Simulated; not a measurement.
# GaF3: rattled cells

This session takes GaF3 and sets out to see what random moves of the atoms cost.

Method: DFT LDA, scalar-relativistic, plane waves, PAW.

## (1) Starting point

The structure is trigonal, space group R-3c (No. 167). Conventional cell: a = 5.012 Å, b = 5.012 Å, c = 12.990 Å, α = 90.00°, β = 90.00°, γ = 120.00°. Ga (site symmetry -3) has 6 F at 1.89 Å as nearest neighbours. Around F (site symmetry 2) lie 2 Ga at 1.89 Å.

As a file:

```
CELL_PARAMETERS angstrom
2.50600 1.44684 4.33000
-2.50600 1.44684 4.33000
0.00000 -2.89368 4.33000
ATOMIC_POSITIONS crystal
Ga 0.50000 0.50000 0.50000
Ga 0.00000 0.00000 0.00000
F 0.64245 0.25000 0.85755
F 0.85755 0.64245 0.25000
F 0.25000 0.85755 0.64245
F 0.35755 0.75000 0.14245
F 0.14245 0.35755 0.75000
F 0.75000 0.14245 0.35755
```

Source of the structure: the Crystallography Open Database.

## (2) Probe: one point at the start

input.yaml

```yaml
crystal:
  lattice:
    - [2.5060001464, 1.4468398591, 4.33]
    - [-2.5060001464, 1.4468398591, 4.33]
    - [0.0, -2.8936797182, 4.33]
  atoms:
    - { symbol: Ga, position: [0.5, 0.5, 0.5] }
    - { symbol: Ga, position: [0.0, 0.0, 0.0] }
    - { symbol: F, position: [0.64245, 0.25, 0.85755] }
    - { symbol: F, position: [0.85755, 0.64245, 0.25] }
    - { symbol: F, position: [0.25, 0.85755, 0.64245] }
    - { symbol: F, position: [0.35755, 0.75, 0.14245] }
    - { symbol: F, position: [0.14245, 0.35755, 0.75] }
    - { symbol: F, position: [0.75, 0.14245, 0.35755] }
basis:
  ecutwfc: 420
kpoints:
  mp_grid: { grid: [6, 6, 6] }
hamiltonian:
  xc: lda
scf:
  occupations: { method: gaussian, width: 0.1 }
output:
  forces: true
  stress: true
  eigenvalues: true
```

Command:

```console
dft run input.yaml --threads 2 --pin off --max-ram 2560MiB --backend cpu --events-out ev --progress --plain --runs-dir out
```

Output, shortened:

```text
Warning: RAYON_NUM_THREADS=2 ignored (pool sized by the plan → 2); use --threads N
[...]
Pseudopotentials: kind: paw
Pseudopotential: Ga, paw, valence charge 13, recommended cutoff 420 eV (normal), Ga.paw
Pseudopotential: F, paw, valence charge 7, recommended cutoff 420 eV (normal), F.paw
Functional definition: SPW92
[...]
Crystal: 8 atoms, lattice volume = 94.198 Å³
Basis set: ecut = 420 eV, 1875 PW (Γ)
Bands: 42, of which v1, the nominal top of the filled ones, is band 34 counted from 1 (33 counted from 0)
Symmetry: 12 space group operations
Space group: R-3c (ITA 167), of the structure as read, at distance tolerance 4.6e-5 Å
k-points: 32 of 216
[...]
SCF iter   1: F=—  HF=-12180.991654 eV  |F-HF|=—  |Δ(HF+E_count)|=         —  Δρ=2.16e-2  dr2=2.95e-1  ethr=1.77e-3  ⟨swp⟩=5.1  Hψ=4890  notcnv=0  defer=14
[...]
SCF iter   7: F=-12180.899276 eV  HF=-12180.899276 eV  |F-HF|=6.46e-9  |Δ(HF+E_count)|=   6.95e-8  Δρ=3.01e-6  dr2=1.33e-8  ethr=1.47e-10  ⟨swp⟩=8.4  Hψ=5335  notcnv=0
[...]
SCF converged after 7 iterations
Free energy (F): -12180.899276 eV
[...]
E sigma→0 (E₀):  -12180.899276 eV
Fermi energy:    3.729059 eV
[...]
--- Forces (eV/Å), atoms counted from 1 ---
  atom   1  Ga     0.00000000     0.00000000     0.00000000
  atom   2  Ga     0.00000000     0.00000000     0.00000000
  atom   3  F      0.02492103     0.04316449    -0.00000000
  atom   4  F     -0.04984206     0.00000000     0.00000000
  atom   5  F      0.02492103    -0.04316449     0.00000000
  atom   6  F     -0.02492103    -0.04316449     0.00000000
  atom   7  F      0.04984206    -0.00000000     0.00000000
  atom   8  F     -0.02492103     0.04316449    -0.00000000
[...]
--- Stress (GPa, compression-positive) ---
       -3.415038       0.000000      -0.000000
        0.000000      -3.415038      -0.000000
        0.000000      -0.000000      -3.269056
  P = ⅓ Tr σ = -3.3664 GPa (-33.664 kbar)
--- Band table (eV; the first three rows and the last of 32) ---
[...]
```

Run time: 7.2 s. Hardware: 2 threads of an Arm CPU, shared host; peak memory 0.46 GiB.

The cell is taken as given, not relaxed at this level.

## (3) Zero of the scan

input.yaml: that of step 2 with these lines changed.

```diff
@@ -21,3 +21,3 @@
 scf:
-  occupations: { method: gaussian, width: 0.1 }
+  occupations: { method: gaussian, width: 0.05 }
 output:
@@ -26 +26,5 @@
   eigenvalues: true
+  write_density: true
+  write_potential: true
+  elf: true
+  volumetric_format: npy
```

Command:

```console
dft run input.yaml --threads 2 --pin off --max-ram 2560MiB --backend cpu --events-out ev --progress --plain --runs-dir out
```

Output, shortened:

```text
Warning: RAYON_NUM_THREADS=2 ignored (pool sized by the plan → 2); use --threads N
[...]
[... 4 set-up lines as earlier in the session ...]
[...]
Crystal: 8 atoms, lattice volume = 94.198 Å³
Basis set: ecut = 420 eV, 1875 PW (Γ)
Bands: 42, of which v1, the nominal top of the filled ones, is band 34 counted from 1 (33 counted from 0)
[... 2 set-up lines as earlier in the session ...]
k-points: 32 of 216
[...]
SCF iter   1: F=—  HF=-12180.991612 eV  |F-HF|=—  |Δ(HF+E_count)|=         —  Δρ=2.16e-2  dr2=2.95e-1  ethr=1.77e-3  ⟨swp⟩=5.8  Hψ=5017  notcnv=0  defer=1
[...]
SCF iter   7: F=-12180.899276 eV  HF=-12180.899276 eV  |F-HF|=6.15e-9  |Δ(HF+E_count)|=   7.04e-8  Δρ=3.09e-6  dr2=1.36e-8  ethr=1.47e-10  ⟨swp⟩=13.0  Hψ=9056  notcnv=0
[...]
SCF converged after 7 iterations
Free energy (F): -12180.899276 eV
[...]
E sigma→0 (E₀):  -12180.899276 eV
Fermi energy:    3.728241 eV
[...]
--- Forces (eV/Å), atoms counted from 1 ---
  atom   1  Ga    -0.00000000     0.00000000     0.00000000
  atom   2  Ga     0.00000000     0.00000000     0.00000000
  atom   3  F      0.02491991     0.04316255    -0.00000000
  atom   4  F     -0.04983982     0.00000000    -0.00000000
  atom   5  F      0.02491991    -0.04316255     0.00000000
  atom   6  F     -0.02491991    -0.04316255     0.00000000
  atom   7  F      0.04983982     0.00000000    -0.00000000
  atom   8  F     -0.02491991     0.04316255    -0.00000000
[...]
--- Stress (GPa, compression-positive) ---
       -3.415008       0.000000      -0.000000
       -0.000000      -3.415008      -0.000000
       -0.000000      -0.000000      -3.269026
  P = ⅓ Tr σ = -3.3663 GPa (-33.663 kbar)
--- Band table (eV; the first three rows and the last of 32) ---
[...]
```

Run time: 10 s. Hardware: 2 threads of an Arm CPU, shared host; peak memory 0.46 GiB.

The maps below are laid out on this run's own conventional cell (a, b, c = 5.012, 5.012, 12.990 Å).

Density in a lattice plane of the grid's cell (edges 5.01 and 12.99 Å, at 0.000 of the third edge), which holds Ga and F.

Values in e/Å³, 12 rows by 6 columns:
```
 0.20  0.16  0.05  0.20  8.41  1.12
 0.01  0.03  0.15  0.14  0.15  0.06
 0.01  0.12  9.17  2.90  0.05  0.02
 0.01  0.03  0.15  0.14  0.15  0.06
 0.20  0.16  0.05  0.20  8.44  1.12
51.41  0.56  0.14  0.04  0.14  0.56
 0.20  1.12  8.44  0.20  0.05  0.16
 0.01  0.06  0.15  0.14  0.15  0.03
 0.01  0.02  0.05  2.90  9.17  0.12
 0.01  0.06  0.15  0.14  0.15  0.03
 0.20  1.12  8.41  0.20  0.05  0.16
53.38  0.56  0.14  0.03  0.14  0.56
```
Columns run along the first of these edges and rows up along the second, over one cell in 6 and 12 even steps from the bottom left corner. Atoms in the plane (fractional): Ga at (0.00, 0.50), Ga at (0.00, 0.00), F at (0.61, 0.25), F at (0.39, 0.75).

ELF in the same plane.

Values, 12 rows by 6 columns:
```
0.09 0.09 0.04 0.42 0.73 0.70
0.00 0.01 0.22 0.10 0.22 0.12
0.00 0.43 0.69 0.80 0.05 0.00
0.01 0.01 0.22 0.10 0.22 0.12
0.09 0.09 0.04 0.42 0.73 0.70
0.24 0.14 0.20 0.02 0.20 0.14
0.09 0.70 0.73 0.42 0.04 0.09
0.01 0.12 0.22 0.10 0.22 0.01
0.00 0.00 0.05 0.80 0.69 0.43
0.00 0.12 0.22 0.10 0.22 0.01
0.09 0.70 0.73 0.42 0.04 0.09
0.44 0.14 0.20 0.00 0.20 0.14
```
Columns run along the first of these edges and rows up along the second, over one cell in 6 and 12 even steps from the bottom left corner. Atoms in the plane (fractional): Ga at (0.00, 0.50), Ga at (0.00, 0.00), F at (0.61, 0.25), F at (0.39, 0.75).

Both are smooth fields of the valence electrons: close to the nuclei they are not physical.

Maxima of ELF outside the ion cores: 0.84 in the shell around F, 0.6 Å from F; 0.84 beside F, off the lines to its neighbours, 0.6 Å from F.

The reference gives a free energy of -12180.8993 eV, pressure -3.37 GPa, largest force 0.050 eV/Å and gap on the mesh 5.04 eV.

## (4) Variant: xc r2scan, ecutwfc left out

input.yaml: that of step 3 with these lines changed.

```diff
@@ -14,4 +14,2 @@
     - { symbol: F, position: [0.75, 0.14245, 0.35755] }
-basis:
-  ecutwfc: 420
 kpoints:
@@ -19,3 +17,3 @@
 hamiltonian:
-  xc: lda
+  xc: r2scan
 scf:
@@ -24,7 +22,3 @@
   forces: true
+  eigenvalues: true
   stress: true
-  eigenvalues: true
-  write_density: true
-  write_potential: true
-  elf: true
-  volumetric_format: npy
```

Command:

```console
dft run input.yaml --threads 2 --pin off --max-ram 2560MiB --backend cpu --events-out ev --progress --plain --runs-dir out
```

Output, shortened:

```text
Warning: RAYON_NUM_THREADS=2 ignored (pool sized by the plan → 2); use --threads N
[...]
[... 1 set-up line as earlier in the session ...]
Pseudopotential: Ga, paw, valence charge 13, recommended cutoff 500 eV (meta_gga), Ga.paw
Pseudopotential: F, paw, valence charge 7, recommended cutoff 500 eV (meta_gga), F.paw
Functional definition: r2SCAN
[...]
Crystal: 8 atoms, lattice volume = 94.198 Å³
Basis set: ecut = 500 eV, 2373 PW (Γ), exchange–correlation on 160×160×160 points (64 copies of the dense FFT grid, shifted against one another)
Bands: 42, of which v1, the nominal top of the filled ones, is band 34 counted from 1 (33 counted from 0)
[... 2 set-up lines as earlier in the session ...]
k-points: 32 of 216
[...]
SCF converged after 7 iterations
Free energy (F): -12444.882784 eV
[...]
E sigma→0 (E₀):  -12444.882784 eV
Fermi energy:    4.054229 eV
[...]
--- Forces (eV/Å), atoms counted from 1 ---
  atom   1  Ga     0.00000000     0.00000000     0.00000000
  atom   2  Ga     0.00000000    -0.00000000     0.00000000
  atom   3  F     -0.02471748    -0.04281193    -0.00000000
  atom   4  F      0.04943496    -0.00000000     0.00000000
  atom   5  F     -0.02471748     0.04281193     0.00000000
  atom   6  F      0.02471748     0.04281193     0.00000000
  atom   7  F     -0.04943496     0.00000000     0.00000000
  atom   8  F      0.02471748    -0.04281193    -0.00000000
[...]
--- Stress (GPa, compression-positive) ---
        0.242372      -0.000000       0.000000
        0.000000       0.242372      -0.000000
        0.000000      -0.000000       0.800910
  P = ⅓ Tr σ = 0.4286 GPa (4.286 kbar)
--- Band table (eV; the first three rows and the last of 32) ---
[...]
```

Run time: 17 s. Hardware: 2 threads of an Arm CPU, shared host; peak memory 0.76 GiB.

| run | ending | energy change | pressure (GPa) | gap (eV) | force (eV/Å) | cycles | time |
| --- | --- | --- | --- | --- | --- | --- | --- |
| step 3 | converged | - | -3.4 | 5.04 | 0.05 | 7 | 10 s |
| variant | converged | not comparable | 0.4 | 6.22 | 0.05 | 7 | 17 s |

A change of functional puts the total energy on another scale; the pressure goes from -3.4 to 0.4 GPa and the gap on the mesh goes from 5.04 to 6.22 eV. The cutoff changed too.

## (5) The scan: rattled cells

All atoms are moved at random with no net shift, in some cells together with a random strain.

## (6) Point rms move = 0.038 Å

input.yaml

```yaml
crystal:
  lattice:
    - [2.5060001464, 1.4468398591, 4.33]
    - [-2.5060001464, 1.4468398591, 4.33]
    - [0.0, -2.8936797182, 4.33]
  atoms:
    - { symbol: Ga, position: [0.4928760254, 0.5049226113, 0.495432006] }
    - { symbol: Ga, position: [0.0019738292, -0.003110711, 0.0042540488] }
    - { symbol: F, position: [0.6411990182, 0.2479800789, 0.8595601271] }
    - { symbol: F, position: [0.8512049162, 0.6522710643, 0.2486517155] }
    - { symbol: F, position: [0.2529820278, 0.8588721917, 0.6377728262] }
    - { symbol: F, position: [0.3563238988, 0.7579658837, 0.1392744834] }
    - { symbol: F, position: [0.1546898835, 0.3413568205, 0.7545157858] }
    - { symbol: F, position: [0.7487504009, 0.1397420606, 0.3605390071] }
basis:
  ecutwfc: 420
kpoints:
  mp_grid: { grid: [6, 6, 6] }
hamiltonian:
  xc: lda
scf:
  occupations: { method: gaussian, width: 0.05 }
output:
  forces: true
  stress: true
  eigenvalues: true
```

Command:

```console
dft run input.yaml --threads 2 --pin off --max-ram 2560MiB --backend cpu --events-out ev --progress --plain --runs-dir out
```

Output, shortened:

```text
Warning: RAYON_NUM_THREADS=2 ignored (pool sized by the plan → 2); use --threads N
[...]
[... 4 set-up lines as earlier in the session ...]
[...]
Crystal: 8 atoms, lattice volume = 94.198 Å³
Basis set: ecut = 420 eV, 1875 PW (Γ)
Bands: 42, of which v1, the nominal top of the filled ones, is band 34 counted from 1 (33 counted from 0)
Symmetry: 1 space group operations
Space group: P1 (ITA 1), of the structure as read, at distance tolerance 4.6e-5 Å
k-points: 112 of 216 (time reversal used)
[...]
SCF iter   1: F=—  HF=-12180.934458 eV  |F-HF|=—  |Δ(HF+E_count)|=         —  Δρ=2.16e-2  dr2=2.93e-1  ethr=1.77e-3  ⟨swp⟩=5.9  Hψ=17653  notcnv=0  defer=9
[...]
SCF iter   8: F=-12180.842568 eV  HF=-12180.842568 eV  |F-HF|=3.38e-9  |Δ(HF+E_count)|=   2.56e-8  Δρ=2.99e-6  dr2=9.41e-9  ethr=1.47e-10  ⟨swp⟩=4.0  Hψ=14710  notcnv=0
[...]
SCF converged after 8 iterations
Free energy (F): -12180.842568 eV
[...]
E sigma→0 (E₀):  -12180.842568 eV
Fermi energy:    3.792611 eV
[...]
--- Forces (eV/Å), atoms counted from 1 ---
  atom   1  Ga     0.60275978    -0.18339432     0.58751486
  atom   2  Ga    -0.46284055     0.20940554    -0.59983913
  atom   3  F     -0.00151683     0.32443793     0.02162524
  atom   4  F      0.19647007    -0.26858227    -0.24296505
  atom   5  F     -0.06482203    -0.23985651     0.02514187
  atom   6  F      0.29615901    -0.11977654     0.00675224
  atom   7  F     -0.36212775     0.16695433     0.03312556
  atom   8  F     -0.20408439     0.11080806     0.16864928
[...]
--- Stress (GPa, compression-positive) ---
       -2.569057      -0.244675       0.079105
       -0.244675      -2.505392       0.883014
        0.079105       0.883014      -2.592339
  P = ⅓ Tr σ = -2.5556 GPa (-25.556 kbar)
--- Band table (eV; the first three rows and the last of 112) ---
[...]
```

It took 44 s on 2 threads of an Arm CPU, shared host; peak memory 0.6 GiB.

## (7) Point rms move = 0.435 Å

input.yaml

```yaml
crystal:
  lattice:
    - [2.5060001464, 1.4468398591, 4.33]
    - [-2.5060001464, 1.4468398591, 4.33]
    - [0.0, -2.8936797182, 4.33]
  atoms:
    - { symbol: Ga, position: [0.4849930242, 0.5675246401, 0.4474338299] }
    - { symbol: Ga, position: [0.1009694116, -0.1157396203, 0.0588394811] }
    - { symbol: F, position: [0.5268795184, 0.3080521774, 0.8675613315] }
    - { symbol: F, position: [0.9389838598, 0.6437689381, 0.2100610112] }
    - { symbol: F, position: [0.3247799596, 0.9210295766, 0.5852724929] }
    - { symbol: F, position: [0.3701921248, 0.6974190891, 0.144409526] }
    - { symbol: F, position: [0.0866311182, 0.3686727232, 0.7243585976] }
    - { symbol: F, position: [0.6665709834, 0.1092724759, 0.4620637298] }
basis:
  ecutwfc: 420
kpoints:
  mp_grid: { grid: [6, 6, 6] }
hamiltonian:
  xc: lda
scf:
  occupations: { method: gaussian, width: 0.05 }
output:
  forces: true
  stress: true
  eigenvalues: true
```

Command:

```console
dft run input.yaml --threads 2 --pin off --max-ram 2560MiB --backend cpu --events-out ev --progress --plain --runs-dir out
```

Output, shortened:

```text
Warning: RAYON_NUM_THREADS=2 ignored (pool sized by the plan → 2); use --threads N
[...]
[... 4 set-up lines as earlier in the session ...]
[...]
Crystal: 8 atoms, lattice volume = 94.198 Å³
Basis set: ecut = 420 eV, 1875 PW (Γ)
Bands: 42, of which v1, the nominal top of the filled ones, is band 34 counted from 1 (33 counted from 0)
[... 2 set-up lines as earlier in the session ...]
k-points: 112 of 216 (time reversal used)
[...]
SCF iter   1: F=—  HF=-12170.239608 eV  |F-HF|=—  |Δ(HF+E_count)|=         —  Δρ=2.23e-2  dr2=3.40e-1  ethr=1.77e-3  ⟨swp⟩=5.7  Hψ=20232  notcnv=0  defer=69
[...]
SCF iter   9: F=-12170.142869 eV  HF=-12170.142869 eV  |F-HF|=3.24e-9  |Δ(HF+E_count)|=   1.18e-9  Δρ=4.51e-6  dr2=1.56e-8  ethr=1.47e-10  ⟨swp⟩=4.0  Hψ=16464  notcnv=0
[...]
SCF converged after 9 iterations
Free energy (F): -12170.142869 eV
[...]
E sigma→0 (E₀):  -12170.142869 eV
Fermi energy:    4.414062 eV
[...]
--- Forces (eV/Å), atoms counted from 1 ---
  atom   1  Ga     4.49367157    -6.56298513     4.91314053
  atom   2  Ga   -30.04242593    13.38574158    -8.71375642
  atom   3  F     -0.26721099     0.92852197    -0.09831258
  atom   4  F      0.23262496    -8.82839794   -10.43067595
  atom   5  F      0.55966442    -1.00479211    -2.86617221
  atom   6  F     24.11661865     0.22888559    14.96123381
  atom   7  F      0.09780430    -1.20855863     0.76489015
  atom   8  F      0.80924409     3.06159646     1.46961831
[...]
--- Stress (GPa, compression-positive) ---
       43.899185      -7.690721      42.625596
       -7.690722       0.609940       5.586392
       42.625597       5.586393      44.895384
  P = ⅓ Tr σ = 29.8015 GPa (298.015 kbar)
--- Band table (eV; the first three rows and the last of 112) ---
[...]
```

Wall time 51 s (2 threads of an Arm CPU, shared host); peak memory 0.6 GiB.

## (8) rms move = 0.408 Å

input.yaml

```yaml
crystal:
  lattice:
    - [2.3648777423, 1.2030012086, 4.4230967926]
    - [-2.3876366994, 1.7396683514, 4.2569449534]
    - [0.4533879005, -2.66544899, 4.2473895172]
  atoms:
    - { symbol: Ga, position: [0.4300248221, 0.4994920975, 0.6070565081] }
    - { symbol: Ga, position: [0.0138073146, 0.0985523869, -0.0733010579] }
    - { symbol: F, position: [0.6212072888, 0.242563142, 0.8046634119] }
    - { symbol: F, position: [0.8287963422, 0.6084139099, 0.2848039842] }
    - { symbol: F, position: [0.3630877098, 0.8240916583, 0.5639719117] }
    - { symbol: F, position: [0.4353648008, 0.7194143132, 0.1689057266] }
    - { symbol: F, position: [0.0771600927, 0.3019459436, 0.8314139126] }
    - { symbol: F, position: [0.7305516289, 0.2055265486, 0.3124856027] }
basis:
  ecutwfc: 420
kpoints:
  mp_grid: { grid: [6, 6, 6] }
hamiltonian:
  xc: lda
scf:
  occupations: { method: gaussian, width: 0.05 }
output:
  forces: true
  stress: true
  eigenvalues: true
```

Command:

```console
dft run input.yaml --threads 2 --pin off --max-ram 2560MiB --backend cpu --events-out ev --progress --plain --runs-dir out
```

Output, shortened:

```text
[...]
SCF converged after 9 iterations
Free energy (F): -12144.364703 eV
[...]
E sigma→0 (E₀):  -12144.364703 eV
Fermi energy:    6.567220 eV
[...]
--- Forces (eV/Å), atoms counted from 1 ---
  atom   1  Ga     1.74027483    -0.11259926   -16.37187657
  atom   2  Ga    49.90378682   -82.75888072   -95.22371937
  atom   3  F     10.74940815    -8.26091678     6.17782724
  atom   4  F      6.99256597     6.64202007     2.58901919
  atom   5  F    -20.03650554     1.82484367    14.35785281
  atom   6  F     -2.42621969     1.02863015    -3.69439383
  atom   7  F    -45.99078147    89.83022107    91.99138928
  atom   8  F     -0.93253641    -8.19320130     0.17407119
[...]
--- Stress (GPa, compression-positive) ---
      106.694908     -69.821972     -86.676008
      -69.821973     161.687347     120.483290
      -86.676010     120.483289     177.674236
  P = ⅓ Tr σ = 148.6855 GPa (1486.855 kbar)
--- Band table (eV; the first three rows and the last of 112) ---
[...]
```

Wall time 45 s (2 threads of an Arm CPU, shared host); peak memory 0.58 GiB.

## (9) At rms move = 0.058 Å

input.yaml

```yaml
crystal:
  lattice:
    - [2.3891319439, 1.4314653798, 4.443386389]
    - [-2.3694137348, 1.4187668945, 4.4362175298]
    - [-0.0011381063, -2.7798940791, 4.416298933]
  atoms:
    - { symbol: Ga, position: [0.5027800975, 0.4977590086, 0.5027061794] }
    - { symbol: Ga, position: [-0.0095959929, -0.0051414627, 0.0158892557] }
    - { symbol: F, position: [0.646050125, 0.2459504586, 0.8664050385] }
    - { symbol: F, position: [0.8601453324, 0.6544550737, 0.2424761013] }
    - { symbol: F, position: [0.2523464434, 0.8564357362, 0.6375161341] }
    - { symbol: F, position: [0.3468423786, 0.7514410812, 0.1360346438] }
    - { symbol: F, position: [0.1611481346, 0.3462505688, 0.7481568582] }
    - { symbol: F, position: [0.7402834814, 0.1528495357, 0.3508157891] }
basis:
  ecutwfc: 420
kpoints:
  mp_grid: { grid: [6, 6, 6] }
hamiltonian:
  xc: lda
scf:
  occupations: { method: gaussian, width: 0.05 }
output:
  forces: true
  stress: true
  eigenvalues: true
```

Command:

```console
dft run input.yaml --threads 2 --pin off --max-ram 2560MiB --backend cpu --events-out ev --progress --plain --runs-dir out
```

Output, shortened:

```text
[...]
SCF converged after 8 iterations
Free energy (F): -12180.517147 eV
[...]
E sigma→0 (E₀):  -12180.517147 eV
Fermi energy:    4.792584 eV
[...]
--- Forces (eV/Å), atoms counted from 1 ---
  atom   1  Ga    -0.32950073     0.35668238     0.17116892
  atom   2  Ga    -0.00946799     2.10710582     0.11189418
  atom   3  F     -0.83196862     0.25813182    -0.54082916
  atom   4  F      0.73833245    -1.60290722    -1.32712078
  atom   5  F     -0.50151018     0.16108405     0.19462482
  atom   6  F      1.40246995    -0.16638381     1.13399082
  atom   7  F     -0.56624890    -0.45362954    -0.33767327
  atom   8  F      0.09790465    -0.66014098     0.59393245
[...]
--- Stress (GPa, compression-positive) ---
       12.906667      -0.335774      -0.293314
       -0.335774       6.962162      -0.333518
       -0.293314      -0.333518       5.392403
  P = ⅓ Tr σ = 8.4204 GPa (84.204 kbar)
--- Band table (eV; the first three rows and the last of 112) ---
[...]
```

It took 43 s on 2 threads of an Arm CPU, shared host; peak memory 0.59 GiB.

(Part 1 of 2 ends here.)
